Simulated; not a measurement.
## AgI under compression and expansion

Space group F-43m (No. 216). a = 6.564 Å, b = 6.564 Å, c = 6.564 Å, α = 90.00°, β = 90.00°, γ = 90.00°
| atom | site | symmetry | x | y | z |
| --- | --- | --- | --- | --- | --- |
| Ag | 4a | -43m | 0.0000 | 0.0000 | 0.0000 |
| I | 4d | -43m | 0.2500 | 0.2500 | 0.7500 |

The runs use the primitive cell with vectors (0.000, 3.282, 3.282), (3.282, 0.000, 3.282), (3.282, 3.282, 0.000) Å, to which the k mesh refers.

The cell is the one relaxed in the Materials Project (mp-22925), not relaxed further here; entries there can be hypothetical.

Spin–orbit coupling is left out, though it moves levels of the heavy atoms by tenths of an eV or more.

All numbers are computed: DFT, r2SCAN, all-electron LAPW, scalar-relativistic; DFT, r2SCAN, PAW with the program's default frozen-core files, scalar-relativistic.

For LAPW: a Γ-centred 6×6×6 k mesh, Fermi–Dirac smearing of 0.02 eV, basis error target 0.5 meV/atom, no spin polarisation. PAW takes a cutoff of 500 eV at this cell (files made with PBE, cores remade for this functional). The runs share mesh, smearing and spin set-up. Plane-wave (PAW) pressures include the program's estimate of the Pulay term.

The cell above is scaled evenly, with fractional coordinates and shape held.

| V/V(cell) | V (Å³/atom) | P, LAPW (GPa) | P, PAW (GPa) | gap on the k mesh, LAPW (eV) | free energy over the lowest listed, PAW (meV/atom) |
| --- | --- | --- | --- | --- | --- |
| 0.9600 | 33.941 | 1.52 | 1.54 | 1.83 | 7.3 |
| 0.9800 | 34.648 | 0.80 | 0.81 | 1.83 | 2.1 |
| 1.0000 | 35.355 | 0.17 | 0.17 | 1.83 | 0.0 |
| 1.0200 | 36.062 | ? | ? | ? | ? |
| 1.0400 | 36.769 | -0.89 | -0.89 | 1.83 | 3.4 |

(1) Fill in the row V/V(cell) = 1.0200.

(2) What do Birch–Murnaghan fits to the pressures give?

Answers

(1) P, LAPW (GPa) = -0.40, P, PAW (GPa) = -0.39, gap on the k mesh, LAPW (eV) = 1.83, free energy over the lowest listed, PAW (meV/atom) = 0.5.

(2) LAPW: V0 = 35.55 Å³/atom, B0 = 29 GPa, B0′ = 5.3; PAW: V0 = 35.56 Å³/atom, B0 = 29 GPa, B0′ = 5.3.

Cost: 10 timed runs behind this (inputs of 2 atoms) needed 9.9 to 34 s of wall time each (median 21 s), on one thread (processor not recorded). The program was a development build.
